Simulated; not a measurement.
## YbMg2Bi2

**The experiment.** The Crystallography Open Database holds a measured cell of trigonal YbMg2Bi2 (space group P-3m1) at 173 K (2011, doi:10.1021/ic2016808): a, c = 4.726, 7.645 Å, 29.57 Å³/atom.

Level of theory: DFT, r²SCAN, scalar-relativistic, no spin polarisation; plane waves to 500 eV with PAW datasets, 8×8×4 k-mesh, Gaussian smearing of 0.05 eV; PAW files: the program's generated set soft_2.

```
Yb Mg Bi
1.0
     4.74109    0.00000    0.00000
    -2.37055    4.10591    0.00000
     0.00000    0.00000    7.62010
Yb Mg Bi
1 2 2
Direct
  0.00000 0.00000 0.00000
  0.66667 0.33333 0.63021
  0.33333 0.66667 0.36979
  0.66667 0.33333 0.23923
  0.33333 0.66667 0.76077
```

The chain of runs began from a measured cell (COD), expanded in volume.

The cell above was scaled in volume, and shape and atoms were relaxed at each volume within its symmetry. Energies are counted from the cell above.

The cell is relaxed to zero pressure at this level.

```json
{"V (Å³/atom)": "28.48", "ΔE (meV/atom)": "6.7", "P (GPa)": "1.8", "gap on the mesh (eV)": "metal"}
{"V (Å³/atom)": "29.07", "ΔE (meV/atom)": "?", "P (GPa)": "?", "gap on the mesh (eV)": "?"}
{"V (Å³/atom)": "29.67", "ΔE (meV/atom)": "0.0", "P (GPa)": "0.0", "gap on the mesh (eV)": "0.06"}
{"V (Å³/atom)": "30.26", "ΔE (meV/atom)": "1.3", "P (GPa)": "-0.7", "gap on the mesh (eV)": "0.05"}
{"V (Å³/atom)": "30.85", "ΔE (meV/atom)": "5.2", "P (GPa)": "-1.4", "gap on the mesh (eV)": "metal"}
{"V (Å³/atom)": "31.74", "ΔE (meV/atom)": "15.5", "P (GPa)": "-2.3", "gap on the mesh (eV)": "metal"}
```

**Question.** Fill in the withheld row.

**Answer.** ΔE (meV/atom): 1.7, P (GPa): 0.9, gap on the mesh (eV): 0.03.

**Question.** What do the points give for the equilibrium volume, the bulk modulus and its pressure derivative (third-order Birch–Murnaghan)?

**Answer.** V0 = 29.70 Å³/atom, B0 = 40 GPa, B0′ = 4.6.

B0·V0 = 39.7 GPa × 29.70 Å³ = 7.36 eV/atom sets the scale: near the minimum ΔE ≈ ½ B0 V0 x², with x = V/V0 − 1, and a pressure of 0.4 GPa squeezes the volume by about 1 %. At the ends of the curve: x = −4.1 % predicts 6.2 meV/atom and the run gives 6.7; x = +6.9 % predicts 17.5 meV/atom and the run gives 15.5. The lopsidedness is anharmonic: atoms resist being pushed together more than being pulled apart.

**Comparison.** The computed cell (4.741, 7.620 Å, 29.67 Å³/atom) differs from the database's by +0.3 % in volume, about +0.1 % in length. Agreement this close is partly luck: the calculation is for a static lattice, the crystal has zero-point motion and thermal expansion, roughly 0.6 to 1.5 % in volume at 173 K by Grüneisen's rule, γ·3k_BT/(B0·V0) with γ of 1 to 2.5.

Spin–orbit coupling, which matters for such heavy elements, is left out. Spin–orbit coupling shifts the heavy anion's p levels by more than this gap and may close it.

Wall time of the runs with 5 atoms in the input, where recorded: r2SCAN fixed-volume relaxation (5 runs), 12 to 13 s each; r2SCAN single point, 20 s. They ran on 4 threads of AMD EPYC 9R45 (Zen 5). Launch command: `dft run input.yaml --threads 4 --pin off --max-ram 7168MiB --backend cpu --events-out ev --progress --plain --runs-dir out`. Each time covers all that its run computed. The hosts were shared with other jobs. The program was a development build.
